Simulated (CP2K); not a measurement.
Crystal: MnSe.

```
Se Mn
1.0
     3.86687    0.00000    0.00000
     1.93344    3.34881    0.00000
     1.93344    1.11627    3.15729
Se Mn
1 1
Direct
  0.50000 0.50000 0.50000
  0.00000 0.00000 0.00000
```

The cell is a database's computed one.

Base run:

- Program: CP2K 2026.2
- Functional: RPBE
- Potentials or basis: POTENTIAL_UZH Se GTH-PBE-q6; GTH_POTENTIALS Mn GTH-PBE-q15; TZVP-MOLOPT-PBE-GTH, TZVP-MOLOPT-SR-GTH basis
- Density cutoff: 6803 eV
- k mesh: 8 × 8 × 8
- Occupations: gaussian, width 0.05 eV
- Spin: collinear spin, ferromagnetic start
- Starting moments: [0.0, 4.0] μB

Its results: pressure 1.6 GPa; site moments Se -0.02; Mn +4.87 μB.

Problem. The run is repeated on the same cell with these changes: functional from RPBE to PBE. What comes out?

Solution. Pressure -1.0 GPa; site moments Se -0.02; Mn +4.83 μB.

PBE binds more tightly than RPBE, so the same cell stands under less pressure.

Caveats: the basis of atomic orbitals isn't converged, which shifts pressures, moduli and gaps; a cell with one magnetic atom can't hold antiferromagnetic order, which such compounds often take; the potentials were made for another functional, which shifts forces and pressure (some runs).

Wall time of the runs with 2 atoms in the input: RPBE single point, 2.7 min; PBE single point, 3.6 min. They ran on one thread of Arm Neoverse V1. Launch command: `OMP_NUM_THREADS=1 cp2k.psmp -i mnse_scf.inp -o mnse_scf.out`. The times give a sense of scale, and aren't a controlled comparison. The hosts were shared, so the times are rough.
